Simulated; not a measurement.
Wanted: the native input for a run.

```yaml
Task: band structure
Functional: PBE
Dispersion: D4
Potentials_or_basis: built-in PAW
Cutoff: "420 eV (not typed: the program's choice for these potentials)"
k_mesh: 7 × 7 × 4
Occupations: fermi-dirac, width 0.1 eV
Spin: no spin polarisation
Path: "[[\"G\", \"M\", \"K\", \"G\", \"A\", \"L\", \"H\", \"A\"], [\"L\", \"M\"], [\"K\", \"H\"]]"
Points_for_each_segment_of_the_path: 14
```

CdI2:

```
I Cd
1.0
     4.24400    0.00000    0.00000
    -2.12200    3.67541    0.00000
     0.00000    0.00000    6.85900
I Cd
2 1
Direct
  0.66667 0.33333 0.75080
  0.33333 0.66667 0.24920
  0.00000 0.00000 0.00000
```

The input as run:

input.yaml

```yaml
crystal:
  lattice:
    - [4.244, 0.0, 0.0]
    - [-2.122, 3.6754118137, 0.0]
    - [0.0, 0.0, 6.859]
  atoms:
    - { symbol: I, position: [0.6666666667, 0.3333333333, 0.7508] }
    - { symbol: I, position: [0.3333333333, 0.6666666667, 0.2492] }
    - { symbol: Cd, position: [0.0, 0.0, 0.0] }
hamiltonian:
  xc: pbe
  pseudopotentials: { kind: paw }
  dispersion: d4
kpoints:
  mp_grid: { grid: [7, 7, 4] }
  band_path:
    path:
      - [[0.0, 0.0, 0.0], [0.5, 0.0, 0.0], [0.3333333333, 0.3333333333, 0.0], [0.0, 0.0, 0.0], [0.0, 0.0, 0.5], [0.5, 0.0, 0.5], [0.3333333333, 0.3333333333, 0.5], [0.0, 0.0, 0.5]]
      - [[0.5, 0.0, 0.5], [0.5, 0.0, 0.0]]
      - [[0.3333333333, 0.3333333333, 0.0], [0.3333333333, 0.3333333333, 0.5]]
    npoints: 14
scf:
  occupations: { method: fermi_dirac, width: 0.1 }
  n_extra_bands: 7
output:
  forces: true
  stress: true
  eigenvalues: true
  fatbands: false
```

Potentials or basis: built-in PAW.

The run is started by

```sh
$ dft run input.yaml --threads 2 --pin off --max-ram 5632MiB --backend cpu --events-out ev --progress --plain --runs-dir out
```

It gave:

```json
{
  "Pressure": "0.2 GPa",
  "Largest force": "0.119 eV/Å",
  "Band gap on the k mesh": "2.42 eV, indirect (least direct gap 2.63 eV)",
  "Band gap along the path": "2.40 eV, indirect (least direct gap 2.63 eV)"
}
```

Caveat: spin-orbit coupling is left out, which moves the levels of the heavy elements.

Run time: 3.8 s on 2 threads of Intel(R) Xeon(R) 6975P-C (Granite Rapids) (shared host), peak memory 0.52 GiB.
